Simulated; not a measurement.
# InP: moving P off its site

InP, F-43m, a = 5.960 Å. The program: PBE, PAW, 420 eV, Γ-centred 6×6×6 mesh on 8 atoms, Gaussian smearing 0.05 eV; no spin polarisation.

```
In P
1.0
     5.96007    0.00000    0.00000
     0.00000   -5.96007    0.00000
     0.00000    0.00000   -5.96007
In P
4 4
Direct
  0.00000 0.50000 0.50000
  0.50000 0.00000 0.50000
  0.50000 0.50000 0.00000
  0.00000 0.00000 0.00000
  0.75000 0.75000 0.75000
  0.25000 0.25000 0.75000
  0.25000 0.75000 0.25000
  0.75000 0.25000 0.25000
```

Atom 5 (P) moves by x along the unit vector (0.000, 0.000, 1.000), with its periodic images; all else is held. y is the free energy of the cell over the start, F the force along the path summed over the moved atoms. Symmetry makes y even in x.

```
 x (Å) y (meV) F (eV/Å)
-0.450    868.4      3.68
-0.270    321.8      2.35
-0.090        ?         ?
 0.000      0.0      0.00
 0.135     81.4     -1.20
 0.180    144.3     -1.59
 0.225    224.5     -1.97
 0.315    435.5     -2.70
 0.360    565.0     -3.05
 0.405    709.6     -3.37
```

Fit y = c2 x² + c4 x⁴ to the energies of the other rows, give the force constant, and predict energy and force of the missing row.

Least squares on the rows shown. y = 4485.2 x² − 970.77 x⁴. The force constant is 2 c2 = 8.97 eV/Å² (for all images moving together, not for a lone atom). The force −dy/dx at the missing row is 0.80 eV/Å (computed 0.80). At x = -0.090 the fit asked for gives 36.3 meV. The run gave 36.3 meV, the same to the digits shown.

Cost: 10 runs of about 3.2 core-minutes in all, on Intel Xeon 6975P-C (Granite Rapids) (shared hosts).